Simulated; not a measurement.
# SrC₂ (I4/mmm) under several functionals

Plane-wave DFT with scalar-relativistic PAW potentials. The same structure was relaxed (cell and atoms, symmetry kept) in separate runs at each level. No spin polarisation.

```csv
level,cutoff (eV),k mesh,V (Å³/atom),a (Å),c (Å),gap (eV),B0 (GPa)
PBE+D3(BJ),420,10×10×10,18.754,4.078,6.766,1.60,–
r2SCAN,500,10×10×10,19.075,4.101,6.806,2.00,–
PBE,420,10×10×10,19.284,4.123,6.806,1.69,46
```

Question: Where does PBEsol (420 eV, k mesh 10×10×10) fall?

Answer: V (Å³/atom) 18.438, a (Å) 4.050, c (Å) 6.745, gap (eV) 1.42. Its volume is the smallest of the set. The usual order of volumes, PBEsol < PBE, holds here (18.438, 19.284 Å³/atom). As a rule PBEsol, built on the gradient expansion of slowly varying densities, lies between LDA and PBE; PBE's stronger gradient term for exchange weakens bonds. Adding D3 to PBE changes the volume by -2.7 %; the term is attractive, so it pulls cells in. In ionic crystals its C6 for cations, set by coordination number and not by charge, is often too large, so it can pull in too far. r2SCAN lies 1.1 % under PBE in volume. Each gap belongs to its own cell, so it mixes the functional's effect with that of the volume; gaps are the least found on the k mesh or on a band path.

Timing: 11 of the runs behind this (inputs of 3 atoms) took 13 to 78 s of wall time each (median 22 s), on 1 to 2 threads of various Arm Neoverse and Intel Xeon processors. For example: PBE cell relaxation, 13 s on 2 threads; PBEsol cell relaxation, 78 s on one thread. Each time covers all that its run computed. The hosts were shared, and the program was a development build.
